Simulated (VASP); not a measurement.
# SrZrO3 (Pm-3m) in VASP: Born charges and dielectric tensor with LDA

Aim: the Born charges and dielectric tensor of SrZrO3 with LDA.

Everything below comes from runs of VASP 6.6.1. Logs are shortened: lines on timing, memory, paths and dates and some standing lists are left out, and cuts for length are marked.

### Step 1. Starting point

The structure is cubic, space group Pm-3m (No. 221). The conventional cell has a = 4.132 Å, b = 4.132 Å, c = 4.132 Å, α = 90.00°, β = 90.00°, γ = 90.00°. Sr (site symmetry m-3m) is surrounded by 12 O at 2.92 Å. Zr (site symmetry m-3m) is surrounded by 6 O at 2.07 Å. O (site symmetry 4/mmm) is surrounded by 2 Zr at 2.07 Å.

Measurements of this composition are mostly on another form, of space group No. 62.

### Step 2. Born charges and dielectric tensor, LDA

INCAR

```
SYSTEM = SrZrO3
  PREC = Accurate
  ENCUT = 600
  EDIFF = 1E-8
  ISMEAR = 0
  SIGMA = 0.02
  LREAL = .FALSE.
  LASPH = .TRUE.
  NELM = 60
  ALGO = Normal
  ISIF = 2
  LWAVE = .FALSE.
  LCHARG = .FALSE.
  LEPSILON = .TRUE.
  IBRION = 8
  NSW = 1
```

KPOINTS

```
Automatic mesh
0
G
  6 6 6
  0 0 0
```

POSCAR

```
SrZrO3
1.0
    4.1321200000      0.0000000000      0.0000000000
    0.0000000000      4.1321200000      0.0000000000
    0.0000000000      0.0000000000      4.1321200000
Sr Zr O
1 1 3
Direct
    0.5000000000      0.5000000000      0.5000000000
    0.0000000000      0.0000000000      0.0000000000
    0.0000000000      0.5000000000      0.0000000000
    0.0000000000      0.0000000000      0.5000000000
    0.5000000000      0.0000000000      0.0000000000
```

Potentials or basis: VASP PAW LDA potentials, release 64 (Sr_sv, Zr_sv, O).

Run with:

```bash
$ cat potpaw_LDA.64/Sr_sv/POTCAR potpaw_LDA.64/Zr_sv/POTCAR potpaw_LDA.64/O/POTCAR > POTCAR
$ mpirun -np 1 vasp_std > vasp.out
```

OUTCAR:

```text
SYSTEM = SrZrO3
   PREC = Accurate
   ENCUT = 600
   EDIFF = 1E-8
   ISMEAR = 0
   LREAL = .FALSE.
   LASPH = .TRUE.
   NELM = 60
   ISIF = 2
   LEPSILON = .TRUE.
   IBRION = 8
   NSW = 1

 ion  position               nearest neighbor table
   1  0.500  0.500  0.500-   3 2.92   4 2.92   5 2.92   3 2.92   5 2.92   4 2.92   5 2.92   5 2.92
                             3 2.92   4 2.92   3 2.92   4 2.92   2 3.58   2 3.58   2 3.58   2 3.58
   2  0.000  0.000  0.000-   3 2.07   4 2.07   5 2.07   4 2.07   3 2.07   5 2.07   1 3.58   1 3.58
                             1 3.58   1 3.58   1 3.58   1 3.58   1 3.58   1 3.58
   3  0.000  0.500  0.000-   2 2.07   2 2.07   1 2.92   1 2.92   1 2.92   1 2.92
   4  0.000  0.000  0.500-   2 2.07   2 2.07   1 2.92   1 2.92   1 2.92   1 2.92
   5  0.500  0.000  0.000-   2 2.07   2 2.07   1 2.92   1 2.92   1 2.92   1 2.92

  LATTYP: Found a simple cubic cell.
 ALAT       =     4.1321200000

  Lattice vectors:

 A1 = (   4.1321200000,   0.0000000000,   0.0000000000)
 A2 = (   0.0000000000,   4.1321200000,   0.0000000000)
 A3 = (   0.0000000000,   0.0000000000,   4.1321200000)

Analysis of symmetry for initial positions (statically):
=====================================================================
 Subroutine PRICEL returns:
 Original cell was already a primitive cell.

 Routine SETGRP: Setting up the symmetry group for a
 simple cubic supercell.

 Subroutine GETGRP returns: Found 48 space group operations
 (whereof 48 operations were pure point group operations)
 out of a pool of 48 trial point group operations.

The static configuration has the point symmetry O_h .

Analysis of symmetry for dynamics (positions and initial velocities):
=====================================================================
 Subroutine PRICEL returns:
 Original cell was already a primitive cell.

 Routine SETGRP: Setting up the symmetry group for a
 simple cubic supercell.

 Subroutine GETGRP returns: Found 48 space group operations
 (whereof 48 operations were pure point group operations)
 out of a pool of 48 trial point group operations.

The dynamic configuration has the point symmetry O_h .

 Subroutine INISYM returns: Found 48 space group operations
 (whereof 48 operations are pure point group operations),
 and found     1 'primitive' translations

----------------------------------------------------------------------------------------

                                     Primitive cell

  volume of cell :      70.5535

  direct lattice vectors                    reciprocal lattice vectors
     4.132120000  0.000000000  0.000000000     0.242006524  0.000000000  0.000000000
     0.000000000  4.132120000  0.000000000     0.000000000  0.242006524  0.000000000
     0.000000000  0.000000000  4.132120000     0.000000000  0.000000000  0.242006524

  length of vectors
     4.132120000  4.132120000  4.132120000     0.242006524  0.242006524  0.242006524

  position of ions in fractional coordinates (direct lattice)
     0.500000000  0.500000000  0.500000000
     0.000000000  0.000000000  0.000000000
     0.000000000  0.500000000  0.000000000
     0.000000000  0.000000000  0.500000000
     0.500000000  0.000000000  0.000000000

  ion indices of the primitive-cell ions
   primitive index   ion index
                 1           1
                 2           2
                 3           3
                 4           4
                 5           5

----------------------------------------------------------------------------------------

 KPOINTS: Automatic mesh
[... 713 lines left out ...]
     0.00474  0.00000  0.00000           ( -0.00005  0.00000  0.00000)
     0.00000  0.00474  0.00000           (  0.00000 -0.00005  0.00000)
     0.00000 -0.00000 -0.00980           (  0.00000  0.00000  0.00005)

 PIEZOELECTRIC TENSOR FIELD DIRECTION 3  (C/m^2)
 -----------------------------------------------------------------------------
     0.00108  0.00000  0.00000
     0.00000  0.00108  0.00000
     0.00000 -0.00000 -0.00222

[... ionic steps 4 to 9 ...]

--------------------------------------- Ionic step       10  -------------------------------------------

------------------------ aborting loop because EDIFF is reached ----------------------------------------

--------------------------------------- Ionic step       11  -------------------------------------------

 Free energy of the ion-electron system (eV)
  ---------------------------------------------------
  ---------------------------------------------------
  free energy    TOTEN  =        -0.37203441 eV

  energy without entropy =       -0.37203441

------------------------ aborting loop because EDIFF is reached ----------------------------------------

 INTERNAL STRAIN TENSOR  FOR ION    3  DIRECTION 2   (eV/Angst):
 -----------------------------------------------------------------------------
    -0.01570  0.00000 -0.00000
     0.00000  0.04390 -0.00000
    -0.00000  0.00000 -0.01570

 MACROSCOPIC STATIC DIELECTRIC TENSOR (including local field effects in DFT)
 ------------------------------------------------------
           4.643693     0.000000     0.000000
           0.000000     4.643693     0.000000
          -0.000000    -0.000000     4.643693
 ------------------------------------------------------

 PIEZOELECTRIC TENSOR (including local field effects)  for field in x, y, z        (e  Angst)
          XX          YY          ZZ          XY          YZ          ZX
  --------------------------------------------------------------------------------
  x     0.00000     0.00000     0.00000     0.00000     0.00000     0.00000
  y     0.00000     0.00000     0.00000     0.00000     0.00000     0.00000
  z     0.00000     0.00000     0.00000     0.00000     0.00000     0.00000

 PIEZOELECTRIC TENSOR (including local field effects)  for field in x, y, z        (C/m^2)
          XX          YY          ZZ          XY          YZ          ZX
  --------------------------------------------------------------------------------
  x     0.00000     0.00000     0.00000     0.00000     0.00000     0.00000
  y     0.00000     0.00000     0.00000     0.00000     0.00000     0.00000
  z     0.00000     0.00000     0.00000     0.00000     0.00000     0.00000

 BORN EFFECTIVE CHARGES (including local field effects) (in |e|, cummulative output)
 ---------------------------------------------------------------------------------
 ion    1
    1     2.57164    -0.00000     0.00000
    2    -0.00000     2.57164    -0.00000
    3    -0.00000    -0.00000     2.57164
 ion    2
    1     6.00433    -0.00000     0.00000
    2    -0.00000     6.00433     0.00000
    3     0.00000    -0.00000     6.00433
 ion    3
    1    -1.86692     0.00000     0.00000
    2     0.00000    -4.84214     0.00000
    3     0.00000     0.00000    -1.86692
 ion    4
    1    -1.86692     0.00000     0.00000
    2    -0.00000    -1.86692    -0.00000
    3     0.00000    -0.00000    -4.84214
 ion    5
    1    -4.84214     0.00000     0.00000
    2     0.00000    -1.86692     0.00000
    3     0.00000    -0.00000    -1.86692

 INTERNAL STRAIN TENSOR FOR ION    5 for displacements in x,y,z  (eV/Angst):
          X           Y           Z          XY          YZ          ZX
  --------------------------------------------------------------------------------
  x     0.00000     0.00000     0.00000     0.00000     0.00000     0.00000
  y     0.00000     0.00000     0.00000     0.00000     0.00000     0.00000
  z     0.00000     0.00000     0.00000     0.00000     0.00000     0.00000

 SECOND DERIVATIVES (NOT SYMMETRIZED)
 ------------------------------------
               1X          1Y          1Z          2X          2Y          2Z          3X          3Y          3Z          4X          4Y          4Z          5X          5Y          5Z
  1X    -1.026339    0.000000   -0.000000    2.945862   -0.000000    0.000000   -1.515315    0.000000    0.000000   -1.515315    0.000000   -0.000000    1.111107    0.000000    0.000000
  1Y     0.000000   -1.026339   -0.000000    0.000000    2.945862   -0.000000    0.000000    1.111107    0.000000    0.000000   -1.515315   -0.000000    0.000000   -1.515315    0.000000
  1Z    -0.000000   -0.000000   -1.026339   -0.000000   -0.000000    2.945862    0.000000   -0.000000   -1.515315    0.000000   -0.000000    1.111107   -0.000000   -0.000000   -1.515315
  2X     2.938095   -0.000000    0.000000  -10.717813    0.000000    0.000000   -0.118722   -0.000000   -0.000000   -0.118722   -0.000000    0.000000    8.017162    0.000000    0.000000
  2Y    -0.000000    2.938095    0.000000    0.000000  -10.717813    0.000000    0.000000    8.017162    0.000000   -0.000000   -0.118722    0.000000   -0.000000   -0.118722   -0.000000
  2Z     0.000000    0.000000    2.938095   -0.000000   -0.000000  -10.717813   -0.000000    0.000000   -0.118722    0.000000   -0.000000    8.017162    0.000000   -0.000000   -0.118722
  3X    -1.521583    0.000000    0.000000   -0.150998    0.000000    0.000000   -1.195058    0.000000    0.000000   -0.804057    0.000000    0.000000    3.671695    0.000000    0.000000
  3Y    -0.000000    1.104050   -0.000000    0.000000    7.970102    0.000000    0.000000  -16.418030    0.000000   -0.000000    3.671939   -0.000000    0.000000    3.671939    0.000000
  3Z     0.000000    0.000000   -1.521583    0.000000    0.000000   -0.150998    0.000000    0.000000   -1.195058    0.000000    0.000000    3.671695    0.000000    0.000000   -0.804057
  4X    -1.521583    0.000000    0.000000   -0.150998    0.000000    0.000000   -0.804057    0.000000    0.000000   -1.195058    0.000000    0.000000    3.671695    0.000000    0.000000
  4Y     0.000000   -1.521583    0.000000    0.000000   -0.150998    0.000000    0.000000    3.671695    0.000000    0.000000   -1.195058    0.000000    0.000000   -0.804057    0.000000
  4Z     0.000000   -0.000000    1.104050    0.000000    0.000000    7.970102    0.000000   -0.000000    3.671939    0.000000    0.000000  -16.418030   -0.000000   -0.000000    3.671939
  5X     1.104050   -0.000000   -0.000000    7.970102    0.000000    0.000000    3.671939   -0.000000   -0.000000    3.671939    0.000000   -0.000000  -16.418030    0.000000    0.000000
  5Y     0.000000   -1.521583    0.000000    0.000000   -0.150998    0.000000    0.000000    3.671695    0.000000    0.000000   -0.804057    0.000000    0.000000   -1.195058    0.000000
  5Z     0.000000    0.000000   -1.521583    0.000000    0.000000   -0.150998    0.000000    0.000000   -0.804057    0.000000    0.000000    3.671695    0.000000    0.000000   -1.195058

 Eigenvectors and eigenvalues of the dynamical matrix
 ----------------------------------------------------

   1 f  =   16.913655 THz   106.271630 2PiTHz  564.178810 cm-1    69.949226 meV
             X         Y         Z           dx          dy          dz
      2.066060  2.066060  2.066060     0.007329    0.032330    0.000000
      0.000000  0.000000  0.000000     0.041238    0.181917   -0.000000
      0.000000  2.066060  0.000000     0.045890   -0.913797    0.000000
      0.000000  0.000000  2.066060     0.045890    0.202436    0.000000
      2.066060  0.000000  0.000000    -0.207146    0.202436   -0.000000
[... 105 lines left out ...]
  15 f/i=    2.802191 THz    17.606688 2PiTHz   93.471047 cm-1    11.588928 meV
             X         Y         Z           dx          dy          dz
      2.066060  2.066060  2.066060    -0.082513   -0.021942    0.649508
      0.000000  0.000000  0.000000     0.018970    0.005045   -0.149328
      0.000000  2.066060  0.000000     0.062750    0.007621   -0.493943
      0.000000  0.000000  2.066060     0.062750    0.016687   -0.225597
      2.066060  0.000000  0.000000     0.028660    0.016687   -0.493943

--------------------------------------------------------------------------------------------------------

 MACROSCOPIC STATIC DIELECTRIC TENSOR IONIC CONTRIBUTION
 ------------------------------------------------------
           6.636254     0.000000    -0.000000
           0.000000     6.636254     0.000000
          -0.000000     0.000000     6.636254
 ------------------------------------------------------

 ELASTIC MODULI CONTR FROM IONIC RELAXATION (kBar)
 Direction    XX          YY          ZZ          XY          YZ          ZX
 --------------------------------------------------------------------------------
 XX           0.0000      0.0000      0.0000      0.0000      0.0000      0.0000
 YY           0.0000      0.0000      0.0000      0.0000      0.0000      0.0000
 ZZ           0.0000      0.0000      0.0000      0.0000      0.0000      0.0000
 XY           0.0000      0.0000      0.0000      0.0000      0.0000      0.0000
 YZ           0.0000      0.0000      0.0000      0.0000      0.0000      0.0000
 ZX           0.0000      0.0000      0.0000      0.0000      0.0000      0.0000
 --------------------------------------------------------------------------------

 PIEZOELECTRIC TENSOR IONIC CONTR  for field in x, y, z        (C/m^2)
          XX          YY          ZZ          XY          YZ          ZX
  --------------------------------------------------------------------------------
  x     0.00000     0.00000     0.00000     0.00000     0.00000     0.00000
  y     0.00000     0.00000     0.00000     0.00000     0.00000     0.00000
  z     0.00000     0.00000     0.00000     0.00000     0.00000     0.00000
```

Wall time 21 min (1 thread of AMD EPYC 9R45 (Zen 5), shared host); peak memory 0.55 GiB.

What came out:

* Band gap on the k mesh: 3.24 eV, indirect (least direct gap 3.52 eV)
* Electronic dielectric tensor (diagonal): 4.64
* Born charges (mean of the diagonal): Sr +2.57; Zr +6.00; O -2.86 e
* Highest phonon frequency at Γ, LO-TO splitting left out: 564 cm⁻¹
* Most unstable mode: 93i cm⁻¹

Phonon frequencies in cm⁻¹ (negative: imaginary):
```
              q point                                         frequencies
(0.000, 0.000, 0.000)  -93 -93 -93 1 1 1 82 82 82 196 196 196 564 564 564
```

Electronic dielectric tensor:
```
4.64 0.00 0.00
0.00 4.64 0.00
0.00 0.00 4.64
```

Born effective charge tensors (e):
atom 1, Sr
```
2.57 0.00 0.00
0.00 2.57 0.00
0.00 0.00 2.57
```
atom 2, Zr
```
6.00 0.00 0.00
0.00 6.00 0.00
0.00 0.00 6.00
```
atom 3, O
```
-1.87  0.00  0.00
 0.00 -4.84  0.00
 0.00  0.00 -1.87
```
atom 4, O
```
-1.87  0.00  0.00
 0.00 -1.87  0.00
 0.00  0.00 -4.84
```
atom 5, O
```
-4.84  0.00  0.00
 0.00 -1.87  0.00
 0.00  0.00 -1.87
```

Caveat: some modes are imaginary.
